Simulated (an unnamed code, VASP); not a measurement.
# InAs in two plane-wave programs, part 5 of 5

Aim: how closely do two programs agree when they are given the same cell, functional and k mesh? Of the first pair: The structure shown is the end of the unnamed-code relaxation below.

VASP 6.6.1 and the unnamed code.

So far. Step 6 (VASP: single point, r2SCAN, start cell, pair 2): The run ends at a pressure of -2.97 GPa, with forces up to 0.056 eV/Å.

## 9. VASP: single point, r2SCAN, cell relaxed in part, pair 3 (continued)

Level of this step: r2SCAN; plane waves and PAW (As, In_d) (VASP).

From OUTCAR (step 9):

```text
  Total       -1.0592737     -1.0592737     -1.0592737      0.5307022      0.5307022      0.5307022
  in kB      -28.1534860    -28.1534860    -28.1534860     14.1050571     14.1050571     14.1050571
  external PRESSURE =     -28.1534860 kB  Pullay stress =       0.0000000 kB

 POSITION                                       TOTAL-FORCE (eV/Angst)
 -----------------------------------------------------------------------------------
      4.46256      4.46256      4.46256         0.000348      0.000348      0.000348
      0.01854      0.01854      0.01854        -0.000348     -0.000348     -0.000348
 -----------------------------------------------------------------------------------
    total drift:                               -0.001082     -0.001082     -0.001082

  FREE ENERGIE OF THE ION-ELECTRON SYSTEM (eV)
  ---------------------------------------------------
  free  energy   TOTEN  =       -38.0000088064 eV

  energy  without entropy=      -38.0000088064  energy(sigma->0) =      -38.00000881

[... 1 part as in an earlier step ...]

[... 2 further parts left out ...]
[key lines of the parts left out:]
E-fermi :   3.7025
```

The run ends at a pressure of -2.82 GPa, with forces up to 6.0e-4 eV/Å.

## 10. Comparison

What differs besides the data sets and the points named for the pairs above, as far as they apply: the data sets hold 28 valence electrons in the unnamed code (on its PAW soft_1 files) and 18 in VASP. Total energies have different zeros and are not compared.

Both answers:

```tsv
quantity	unnamed code	VASP	difference
pressure (GPa)	-2.80	-2.82	+0.01
gap on the k mesh (eV)	0.421	0.419	+0.002
```

A gap on the mesh is an upper bound, since the band edges may lie between its points. VASP's last cycles still show a density residual of 9e-03, so its state may not be settled.

## 11. Results

| Item | Value |
| --- | --- |
| difference in gap on the k mesh (single point, r2SCAN, cell relaxed in part, pair 1) | 0.0013 eV |
| r.m.s. force difference (single point, r2SCAN, start cell, pair 2) | 0.84 meV/Å |
| difference in gap on the k mesh (single point, r2SCAN, cell relaxed in part, pair 3) | 0.0019 eV |

**Reading.** The r.m.s. force difference is 0.84 meV/Å (single point, r2SCAN, start cell, pair 2), within the 12 meV/Å picked in this series as the mark of a large difference. The data sets hold unlike numbers of valence electrons (28 in the unnamed code and 18 in VASP), so part of the differences may come from the potentials. How closely two codes agree says nothing of how well the functional describes the real material.

Measured cost of the runs behind these results (r2SCAN, InAs, 2 atoms, k-mesh 12×12×12), on shared hosts:

| program | run | cutoff | hardware | wall time |
| --- | --- | --- | --- | --- |
| VASP | SCF | 550 eV | 2 MPI ranks of Intel Xeon Platinum 8488C (Sapphire Rapids) | not given |
| unnamed code | cell relaxation | 500 eV | 4 threads of Arm Neoverse V2 | 51 s |

[Lines on the potential files, build, host, timing and source positions are cut from VASP's logs without a mark.]

[Logs are printed without paths, hosts, clocks, repeated set-up lines and the standing remarks that a program may print on its own settings, such as how far it seeks lower states.]

[Hosts, paths, dates, database ids (printed as entryN), source tags and the programs' standing remarks are cut or masked in the printed files.]

[VASP runs that did not converge can be left out without a line of their own.]
